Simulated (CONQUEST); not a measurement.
Crystal: SnS.

```xyz
8
Lattice="3.9870 0.0000 0.0000 0.0000 4.3340 0.0000 0.0000 0.0000 11.2000" Properties=species:S:1:pos:R:3 pbc="T T T"
Sn    2.9903    3.8148    9.8627
Sn    0.9968    1.6478    6.9373
Sn    2.9903    2.6862    4.2627
Sn    0.9968    0.5192    1.3373
S     2.9903    2.2567    1.6710
S     0.9968    0.0897    3.9290
S     2.9903    4.2443    7.2710
S     0.9968    2.0773    9.5290
```

```yaml
Program: CONQUEST 1.3
Task: single point
Functional: PBE
Potentials_or_basis: PseudoDojo NC PBE, DZP, grid cutoff 120 Ha
k_mesh: 7 × 6 × 3
Occupations: fermi-dirac, width 0.05 eV
Spin: no spin polarisation
```

On this cell: pressure 3.3 GPa; largest force 0.326 eV/Å; band gap on the k mesh 0.98 eV, indirect (least direct gap 1.03 eV).

The same run follows on a disturbed copy (atoms moved at random, drawn with an rms of 0.05 Å):

```
Sn S
1.0
     3.98700    0.00000    0.00000
     0.00000    4.33400    0.00000
     0.00000    0.00000   11.20000
Sn S
4 4
Direct
  0.75044 0.87357 0.87733
  0.25581 0.37851 0.61899
  0.74607 0.62687 0.38143
  0.25227 0.11504 0.11992
  0.74190 0.52677 0.15252
  0.24503 0.01606 0.34550
  0.73995 0.96751 0.64773
  0.26062 0.48079 0.85623
```

**Question.** What does the disturbed cell give?

**Answer.** The energy moves by +9.5 meV/atom; pressure 3.7 GPa; largest force 0.813 eV/Å; band gap on the k mesh 0.94 eV, indirect (least direct gap 1.03 eV).

Forces on the atoms (eV/Å):
```
Sn   0.136  0.412  0.534
Sn  -0.151  0.093 -0.018
Sn   0.003 -0.347  0.257
Sn  -0.096  0.008 -0.643
S    0.123 -0.007 -0.345
S   -0.012  0.357  0.730
S    0.224 -0.034 -0.336
S   -0.236 -0.479 -0.170
```

Stress tensor (GPa, compression positive):
```
 3.68  0.17 -0.05
 0.17  3.04 -0.14
-0.05 -0.14  4.33
```

Caveats: spin-orbit coupling is left out, which moves the levels of the heavy elements; an odd mesh through Γ misses points on the zone boundary, where band edges often lie; the basis of atomic orbitals isn't converged, which shifts pressures, moduli and gaps.

Run times: of two timed runs behind this (PBE single point), the shorter needed 70 s of wall time and the longer 87 s, on one thread of Intel Xeon Platinum 8581C (Emerald Rapids). Launch command: `OMP_NUM_THREADS=1 Conquest`. The hosts were shared with other jobs.
